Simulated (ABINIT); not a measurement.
PIr2:

```
Ir P
1.0
     0.00000    2.76750    2.76750
     2.76750    0.00000    2.76750
     2.76750    2.76750    0.00000
Ir P
2 1
Direct
  0.75000 0.75000 0.75000
  0.25000 0.25000 0.25000
  0.00000 0.00000 0.00000
```

Base run:

| Property | Result |
| --- | --- |
| Program | ABINIT 10.8.3 (patched build) |
| Functional | PW91 |
| Potentials or basis | JTH PAW PBE v2.0 |
| Cutoff | 544 eV |
| k mesh | 8 × 8 × 8 |
| Occupations | fermi-dirac, width 0.05 eV |
| Spin | no spin polarisation |

Its results: band gap on the k mesh none (metal or under the smearing width); pressure 9.3 GPa.

Problem. After a change of settings the same cell gave: band gap on the k mesh none (metal or under the smearing width); pressure 0.6 GPa. Which change was it?
A. functional from PW91 to PBE; potentials or basis from JTH PAW PBE v2.0 to PseudoDojo NC SR PBE v0.4.1 standard; cutoff from 544 eV to 925 eV; valence electrons from 35 to 39
B. functional from PW91 to PBEsol; k mesh from 8 × 8 × 8 to 6 × 6 × 6
C. functional from PW91 to LDA; potentials or basis from JTH PAW PBE v2.0 to JTH PAW LDA v2.0
D. functional from PW91 to WC

Solution. B.

Caveats: the PAW data sets were made with another functional, which shifts forces and pressure a little; spin-orbit coupling is left out, which moves the levels of the heavy elements (some runs).

Cost: 7 timed runs behind this (inputs of 3 atoms) took 29 s to 7.2 min of wall time each (median 2.1 min), on one thread of Arm Neoverse V1. Among them: PBEsol single point, 29 s; LDA band structure, 2.1 min; PW91 band structure, 2.3 min; PBE band structure, 7.2 min. The times give a sense of scale, and aren't a controlled comparison. The hosts were shared with other jobs, which can slow a run.
